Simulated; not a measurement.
Crystal: HgS.

```
Hg S
1.0
     0.00000    2.92585    2.92585
     2.92585    0.00000    2.92585
     2.92585    2.92585    0.00000
Hg S
1 1
Direct
  0.00000 0.00000 0.00000
  0.75000 0.75000 0.75000
```

Measurements of this composition are mostly on another form, of space group No. 152.

Base run:

- Program: an electronic-structure code
- Functional: LDA
- Potentials or basis: built-in PAW
- Cutoff: 420 eV (not typed: the program's choice for these potentials)
- k mesh: 6 × 6 × 6
- Occupations: fermi-dirac, width 0.05 eV
- Spin: spin-orbit coupling, no magnetisation

Its results: band gap on the k mesh 0.11 eV, direct; pressure -2.0 GPa.

Q: The run is repeated on the same cell with these changes: functional from LDA to PBEsol. What comes out?

A: Band gap on the k mesh 0.11 eV, direct; pressure 0.1 GPa.

PBEsol binds less tightly than LDA, so the same cell stands under more pressure.

Caveats: the k mesh misses the band edges, so the gap on the mesh is wider than the one along the path; the PAW data sets come from PBE, with cores solved anew for the run's functional, which leaves a small shift of forces and pressure.

Wall-clock times with 2 atoms in the input: LDA band structure with spin-orbit coupling, 19 s; PBEsol band structure with spin-orbit coupling, 28 s. They ran on 2 threads of Intel Xeon at 2.5 GHz (Skylake/Cascade Lake). The times give a sense of scale, and aren't a controlled comparison. The hosts were shared, so the times are rough. The program was a development build.
